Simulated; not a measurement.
# FeSe: computed properties

Method: DFT r2SCAN, scalar-relativistic, plane waves, PAW.

Cutoff 500 eV; k points 10×10×8 on the computed 4-atom cell (Γ-centred); Gaussian smearing, width 0.10 eV; collinear spin from starting moments 3.78 3.78 0.24 0.24 μB.

The structure is relaxed at this level of theory with its symmetry kept.

```
Fe Se
1.0
     3.94605    0.00000    0.00000
     0.00000    3.94605    0.00000
     0.00000    0.00000    5.93976
Fe Se
2 2
Direct
  0.00000 0.00000 0.00000
  0.50000 0.50000 0.00000
  0.00000 0.50000 0.25366
  0.50000 0.00000 0.74634
```

Problem. Formation energy from the elements' standard states (uncorrected)?

Solution. -0.243 eV/atom.

Problem. Density of states at the Fermi level?

Solution. 2.74 states/eV per cell.

Problem. Löwdin character within 0.5 eV of the Fermi level?

Solution. Fe 3d 74 %, Se 4p 21 %.

Problem. Bader charges (e)?

Solution. Fe (2 in the cell) 0.86, Se (2 in the cell) -0.86.

Problem. Total moment?

Solution. 7.79 μB per cell.

Problem. Site moments (μB; atoms counted from 1 over the whole cell)?

Solution. Fe (atom 1) 3.44, Fe (atom 2) 3.44, Se (atom 3) 0.21, Se (atom 4) 0.21.

The state reached may not be the lowest one. The run saw a state lower than the one given here. Moments started parallel, and an antiferromagnetic order may lie lower. The cell holds layers, and where no dispersion correction was added their binding is poorly described.

Only this magnetic start was tried.

Cost: 1 run of about 4.5 core-minutes, on Intel Xeon Platinum 8375C (Ice Lake) (shared hosts).